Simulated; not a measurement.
# Solid C6H4BClO2: from lattice energy to sublimation

Method: DFT PBE+D3(BJ), scalar-relativistic, plane waves, PAW.

Settings: cutoff 420 eV, Γ-centred mesh 4×4×4 on the computed 28-atom cell, Gaussian smearing of 0.02 eV; no spin polarisation.

Relaxed primitive cell: a = 7.21 Å, b = 7.21 Å, c = 7.16 Å, α = 110.74°, β = 110.74°, γ = 86.14°.

The relaxed cell holds 2 C6H4BClO2 at 162.6 Å³ each. Per molecule the crystal lies 0.7477 eV below the molecule frozen in its crystal shape, and that shape lies 0.0025 eV above the relaxed free molecule.

Put the lattice energy together, estimate the enthalpy of sublimation and the cohesive energy density, and say what binds the crystal.

E_latt = −0.7477 + 0.0025 = -0.7452 eV = -71.9 kJ/mol: the molecule pays 0.3 % of its binding as strain. For rigid molecules with classical lattice modes the gas has 3 RT of translation and rotation plus RT of pV, the crystal 6 RT in its lattice modes, so ΔH_sub ≈ −E_latt − 2RT = 71.9 − 5.0 = 66.9 kJ/mol at 298 K (a solid that melts lower is measured colder, with a smaller RT term). The cohesive energy density is −E_latt per molar volume, 71.9 kJ/mol / 97.9 cm³/mol = 734 MPa, and its root, 27 MPa^½, is the solid's counterpart of a solubility parameter (the liquid's is smaller). The D3 term adds -0.766 eV between molecules, 103 % of the binding at this geometry: the functional alone binds little or not at all here. The share depends on the functional that the correction is paired with. The Kohn–Sham gap is 4.45 eV in the free molecule, 4.46 eV in the molecule frozen in its crystal shape and 3.63 eV on the crystal's mesh. From the frozen molecule to the crystal it shows a narrowing, by band width and the neighbours' field; the polarisation that lowers true ionisation gaps in solids isn't in these levels.

Quantum lattice modes, thermal expansion and changes of the internal vibrations are left out, each worth up to a few kJ/mol.

Cost: 3 runs of about 11 core-minutes in all, on Intel Xeon Processor @ 2.50GHz (Skylake/Cascade Lake) (shared hosts).